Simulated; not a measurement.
## Au: the effect of functional

Au:

```
Au
1.0
     1.42066   -2.57286    0.00000
     1.42066    2.57286    0.00000
     0.00000    0.00000    4.92558
Au
2
Direct
  0.33467 0.66533 0.25000
  0.66533 0.33467 0.75000
```

This isn't the form of Au at room conditions, which is fcc.

The cell isn't the ideal one: volume scaled by 1.02.

Alike in all runs:

| Property | Result |
| --- | --- |
| Program | unnamed code |
| Task | single point |
| Potentials or basis | all-electron LAPW, scalar-relativistic |
| Cutoff | 257 eV (chosen from the basis error) |
| Basis error allowed | 0.001 eV/atom |
| k mesh | 11 × 11 × 6 |
| Occupations | fermi-dirac, width 0.05 eV |
| Spin | no spin polarisation |

```tsv
functional	pressure (GPa)
LDA	?
PBEsol	-7.9
r2SCAN	-3.2
```

Task: What does the run with functional LDA give?

Result: Pressure -12.1 GPa.

Run times: 3 timed runs behind this (inputs of 2 atoms) needed 1.8 to 2 min of wall time each, on one thread of Intel Xeon at 2.5 GHz (Skylake/Cascade Lake). The hosts were shared, and the program was a development build.
